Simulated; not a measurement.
Relaxed bulk Bi$_{2}$Pd, space group P-1 (No. 2):

```cif
data_structure
_symmetry_space_group_name_H-M 'P-1'
_symmetry_Int_Tables_number 2
_cell_length_a 4.3428
_cell_length_b 5.7659
_cell_length_c 6.8024
_cell_angle_alpha 77.437
_cell_angle_beta 71.546
_cell_angle_gamma 89.926
_cell_volume 157.29
loop_
_atom_site_label
_atom_site_type_symbol
_atom_site_symmetry_multiplicity
_atom_site_Wyckoff_symbol
_atom_site_fract_x
_atom_site_fract_y
_atom_site_fract_z
_atom_site_occupancy
Bi1 Bi 2 i 0.16011 0.31634 0.68103 1
Bi2 Bi 2 i 0.57520 0.79378 0.85303 1
Pd1 Pd 2 i 0.22390 0.83259 0.55304 1
```

Miller indices refer to the conventional cell of P-1 (No. 2), a = 4.343 Å, b = 5.766 Å, c = 6.802 Å, α = 77.44°, β = 71.55°, γ = 89.93°.

The (001) slab of 12 planes, 10.7 Å thick with 15 Å of vacuum as cut; outer planes Bi (top) and Bi (bottom).

These are results of DFT PBE, scalar-relativistic, plane waves, PAW, not measurements. Settings: cutoff 420 eV, Γ-centred mesh 8×6×1 on the computed 12-atom cell, Gaussian smearing of 0.10 eV; no spin polarisation. A dipole correction removes the field between periodic images along c.

The slab's inner planes relax by over 3 % too, so it holds no bulk-like region.

Results for the relaxed slab:

| Quantity | Value |
| --- | --- |
| Surface energy (mean of both faces) | 0.29 J/m² |
| Work function | 3.98 eV |

Relaxation lowers the energy by 0.053 J/m² a face; the largest move is 0.159 Å.

| plane (bottom to top) | atoms | spacing to next, bulk (Å) | relaxed (Å) | change (%) |
| --- | --- | --- | --- | --- |
| 1 | Bi | 1.080 | 0.847 | -21.6 |
| 2 | Bi | 0.804 | 0.944 | +17.5 |
| 3 | Pd | 0.666 | 0.626 | -6.1 |
| 4 | Pd | 0.804 | 0.787 | -2.1 |
| 5 | Bi | 1.080 | 1.078 | -0.2 |
| 6 | Bi | 1.846 | 1.979 | +7.2 |
| 7 | Bi | 1.080 | 1.078 | -0.2 |
| 8 | Bi | 0.804 | 0.787 | -2.1 |
| 9 | Pd | 0.666 | 0.626 | -6.1 |
| 10 | Pd | 0.804 | 0.944 | +17.5 |
| 11 | Bi | 1.080 | 0.847 | -21.6 |
| 12 | Bi |  |  |  |

With no bulk-like middle, the error of these values can't be bounded.

Spin-orbit coupling is left out, which matters for the bands of heavy elements. Bi2Pd comes from a database of computed cells and wasn't matched to a measured crystal.

Worked out: the slab's 12 atoms lie 0.900 eV above the same atoms in the bulk. Shared over two faces of 25.04 Å² this is 18.0 meV/Å², and 1 eV/Å² is 16.02 J/m², which gives 0.29 J/m². The top two spacings change in opposite senses (-21.6 and +17.5 %).

Wall times, where recorded: PBE single point (2 runs, 6 to 12 atoms), 22 s to 1.7 min each; PBE cell relaxation (6 atoms), 4 min; PBE relaxation (12 atoms), 9.2 min. They ran on 4 threads of Arm Neoverse V1. Launch command: `dft run input.yaml --threads 4 --pin off --max-ram 10240MiB --backend cpu --events-out ev --progress --plain --runs-dir out`. The times give a sense of scale, and aren't a controlled comparison. The hosts were shared, so the times are rough. The program was a development build.
